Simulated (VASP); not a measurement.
Input of a VASP 6.6.1 run:

The input INCAR:

```
  PREC = Accurate
  ENCUT = 520
  EDIFF = 1E-7
  ISMEAR = -1
  SIGMA = 0.05
  LREAL = False
  LASPH = True
  NELM = 80
  ALGO = Normal
  ISIF = 2
  LWAVE = False
  LCHARG = False
  GGA = PE
  NBANDS = 34
```

The input KPOINTS:

```
regular mesh
0
Gamma
  8 7 4
```

File POSCAR:

```
ScHO2
1.0
    3.4019080000      0.0000000000      0.0000000000
    0.6027560000      3.8103300000      0.0000000000
    1.0441050000      0.3434470000      7.0871870000
Sc O H
2 4 2
Direct
    0.4345550000      0.8068050000      0.3063680000
    0.5888210000      0.1878450000      0.6835640000
    0.9575560000      0.8478570000      0.1633240000
    0.0586020000      0.1593440000      0.8411560000
    0.7057740000      0.7049190000      0.5722970000
    0.2844590000      0.2920350000      0.4312430000
    0.0199170000      0.0308070000      0.9756270000
    0.0285710000      0.4724810000      0.4869340000
```

Potentials or basis: VASP PAW PBE potentials, release 64 (Sc_sv, O, H).

Command:

```bash
$ cat potpaw_PBE.64/Sc_sv/POTCAR potpaw_PBE.64/O/POTCAR potpaw_PBE.64/H/POTCAR > POTCAR
$ mpirun -np 1 vasp_std > vasp.out
```

(1) Estimate the largest force.

(2) What does it give for the pressure?

(3) What does it give for the band gap on the k mesh?

Results:

(1) 0.151 eV/Å.

(2) 0.8 GPa.

(3) 4.48 eV, indirect (least direct gap 4.52 eV).

Caveat: an odd mesh through Γ misses points on the zone boundary, where band edges often lie.

Cost: the PBE single point behind this (8 atoms in its input) took 4.3 min of wall time on one MPI rank of Intel Xeon Platinum 8488C (Sapphire Rapids). The host was shared with other jobs, which can slow a run.
